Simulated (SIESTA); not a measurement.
FeSb2:

```
Sb Fe
1.0
     5.82300    0.00000    0.00000
     0.00000    6.52300    0.00000
     0.00000    0.00000    3.19400
Sb Fe
4 2
Direct
  0.31180 0.14370 0.50000
  0.68820 0.85630 0.50000
  0.81180 0.35630 0.00000
  0.18820 0.64370 0.00000
  0.50000 0.50000 0.50000
  0.00000 0.00000 0.00000
```

Base run:

* Program: SIESTA 5.4.2
* Functional: LDA
* Potentials or basis: PseudoDojo 0.4 standard (LDA files)
* Basis: DZP (energy shift 0.003 Ry; two zetas on semicore shells)
* Grid cutoff: 800 Ry
* Energy shift: 0.003 Ry
* k mesh: 5 × 4 × 8
* Occupations: fermi-dirac, width 0.05 eV
* Spin: collinear spin, ferromagnetic start
* Starting moments: [0.0, 0.0, 0.0, 0.0, 3.0, 3.0] μB

Its results: band gap on the k mesh none (metal or under the smearing width); pressure -4.1 GPa; net moment 1.23 μB per cell; site moments Sb -0.09; Fe +0.80 μB; largest force 0.438 eV/Å.

Question: The run is repeated on the same cell with these changes: functional from LDA to PBEsol; potentials or basis from PseudoDojo 0.4 standard (LDA files) to PseudoDojo 0.4 standard (PBEsol files). What comes out?

Answer: Band gap on the k mesh none (metal or under the smearing width); pressure -0.6 GPa; net moment 1.74 μB per cell; site moments Sb -0.14; Fe +1.14 μB; largest force 0.377 eV/Å.

Caveats: short orbitals over semicore shells can move pressures by several GPa; the basis of atomic orbitals isn't converged, which shifts pressures, moduli and gaps; only a ferromagnetic start was run, and an antiferromagnetic order may lie lower in energy.

Not every run made on this cell is shown here.

Wall-clock times with 6 atoms in the input: PBEsol band structure, 10 min; LDA band structure, 13 min. They ran on one thread of AMD EPYC 7R43 (Zen 3). Launch command: `siesta < FeSb2.fdf > FeSb2.out 2>&1`. This isn't a like-for-like benchmark. The hosts were shared with other jobs, which can slow a run.
